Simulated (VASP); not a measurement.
The system is Cu2O (Cuprite).

```
Cu O
1.0
     4.26000    0.00000    0.00000
     0.00000    4.26000    0.00000
     0.00000    0.00000    4.26000
Cu O
4 2
Direct
  0.75000 0.25000 0.75000
  0.75000 0.75000 0.25000
  0.25000 0.75000 0.75000
  0.25000 0.25000 0.25000
  0.50000 0.50000 0.50000
  0.00000 0.00000 0.00000
```

```yaml
Program: VASP 6.6.1
Task: relaxation of cell and atoms
Functional: PBE
Potentials_or_basis: VASP PAW PBE potentials, release 54 (Cu, O)
Cutoff: 580 eV
k_mesh: 6 × 6 × 6
Occupations: fermi-dirac, width 0.05 eV
Spin: no spin polarisation
```

At the start: pressure 4.1 GPa; volume 12.88 Å³/atom.

Problem. How do energy, volume and symmetry change on relaxing?

Solution. Over 8 steps the energy falls by 5.4 meV/atom and the volume is 13.32 Å³/atom (+3.4 %); space group Pn-3m (No. 224, to 0.05 Å).

Step by step:
```tsv
step	energy change (eV)	largest force (eV/Å)	pressure (GPa)	volume (Å³)
1	0.0000	0.0000	4.05	77.31
2	-0.0277	0.0000	-1.45	81.01
3	-0.0323	0.0000	0.06	79.95
4	-0.0323	0.0000	-0.18	80.00
5	-0.0322	0.0000	0.18	79.84
6	-0.0323	0.0000	-0.22	79.95
7	-0.0323	0.0000	0.25	79.89
8	-0.0323	0.0000	0.00	79.93
```

Final structure:
```cif
data_structure
_symmetry_space_group_name_H-M 'P 1'
_symmetry_Int_Tables_number 1
_cell_length_a 4.3075
_cell_length_b 4.3075
_cell_length_c 4.3075
_cell_angle_alpha 90.000
_cell_angle_beta 90.000
_cell_angle_gamma 90.000
_cell_volume 79.93
loop_
_atom_site_label
_atom_site_type_symbol
_atom_site_fract_x
_atom_site_fract_y
_atom_site_fract_z
_atom_site_occupancy
Cu1 Cu 0.75000 0.25000 0.75000 1
Cu2 Cu 0.75000 0.75000 0.25000 1
Cu3 Cu 0.25000 0.75000 0.75000 1
Cu4 Cu 0.25000 0.25000 0.25000 1
O1 O 0.50000 0.50000 0.50000 1
O2 O 0.00000 0.00000 0.00000 1
```

The PBE cell relaxation behind this (6 atoms in its input) needed 2.9 min (wall time) on one MPI rank of Intel Xeon Platinum 8559C (Emerald Rapids). Command: `mpirun -np 1 vasp_std > vasp.out`. The host was shared, so the time is rough.
